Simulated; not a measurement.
## LiMoN₂, space group R3m: a charge-density difference against the sublattices, step by step

With the DFT code, driven from Python.

Typed at the interpreter:
```pycon
>>> import dft as az
>>> import numpy as np
>>> VECTORS = np.array([
...     [1.44569, 0.83467, 5.298994],
...     [-1.44569, 0.83467, 5.298994],
...     [0.0, -1.66934, 5.298994],
... ])
>>> SITES = [
...     ('Li', (0.413597, 0.413597, 0.413597)),
...     ('Mo', (0.585923, 0.585923, 0.585923)),
...     ('N', (0.842625, 0.842625, 0.842625)),
...     ('N', (0.996554, 0.996554, 0.996554)),
... ]
>>> def make_crystal(cell):
...     crystal = az.Crystal(lattice=az.Lattice.of(cell))
...     for symbol, position in SITES:
...         crystal = crystal.atom(symbol, position)
...     return crystal
...
>>> # same cell, cutoff and mesh for the crystal and its parts
>>> def solve(crystal):
...     return (
...         crystal.calculation()
...         .mixing('broyden', ndim=12, beta=0.6)
...         .scf(extra_bands=2)
...         .functional('pbesol', dispersion='d4')
...         .occupations('gaussian')
...         .basis(460, grid_basis='typed')
...         .kpoints(9, 9, 9)  # the mesh must be finer for metals
...         .density()  # keep the density on its grid
...         .run(threads=1)
...     )
...
>>> whole = solve(make_crystal(VECTORS))
>>> difference = whole.density().channels[0].density_e_per_ang3.copy()
>>> binding = whole.report['free_energy_ev']
>>> for element in ['Li', 'Mo', 'N']:
...     part = az.Crystal(lattice=az.Lattice.of(VECTORS))
...     for symbol, position in SITES:
...         if symbol == element:
...             part = part.atom(symbol, position)
...     alone = solve(part)
...     difference -= alone.density().channels[0].density_e_per_ang3
...     binding -= alone.report['free_energy_ev']
...     print(f'{element} sublattice: {alone.report["n_electrons"]:g} electrons, {alone.report["n_iterations"]} iterations')
...
Li sublattice: 3 electrons, 6 iterations
Mo sublattice: 14 electrons, 7 iterations
N sublattice: 10 electrons, 6 iterations
>>> voxel = abs(np.linalg.det(VECTORS)) / difference.size
>>> print(f'energy of the crystal less its unpolarised sublattices: {binding / len(SITES):.4f} eV/atom')
energy of the crystal less its unpolarised sublattices: -4.7231 eV/atom
>>> print(f'net charge of the difference {difference.sum() * voxel:.5f} e, charge rearranged {0.5 * np.abs(difference).sum() * voxel:.3f} e')
net charge of the difference -0.00000 e, charge rearranged 0.967 e
>>> print(f'extremes {difference.min():.4f} and {difference.max():.4f} e/A^3')
extremes -0.1589 and 0.2593 e/A^3
>>> for (symbol, position) in SITES:
...     index = tuple(int(round(p * n)) % n for p, n in zip(position, difference.shape))
...     print(f'  change of the pseudo-density at the grid point nearest {symbol}: {difference[index]:+.4f} e/A^3')
...
  change of the pseudo-density at the grid point nearest Li: -0.0361 e/A^3
  change of the pseudo-density at the grid point nearest Mo: -0.0351 e/A^3
  change of the pseudo-density at the grid point nearest N: -0.0249 e/A^3
  change of the pseudo-density at the grid point nearest N: -0.0789 e/A^3
```

The settings weren't tested for convergence. Spin is left out of this run. Dispersion corrections can be off by several per cent in the lattices of metals, and by several GPa in the pressure at a fixed cell. The mesh is modest for a metal, so energies can be off by several to tens of meV an atom and pressures by half a GPa or more; differences at equal mesh fare better. Densities and potentials on the grid are those of the valence electrons, and inside the cores they hang on the potentials used. The structure comes from a database of computed cells and needn't be a stable or known phase. Charge moved counts every rearrangement, bonding and polarisation too, and is no transfer between atoms; the bare sublattices are artificial references. Values near the nuclei depend on the potentials. It ran for 9.8 s on 1 thread of Arm Neoverse V2 (shared host), peak memory 0.43 GiB.
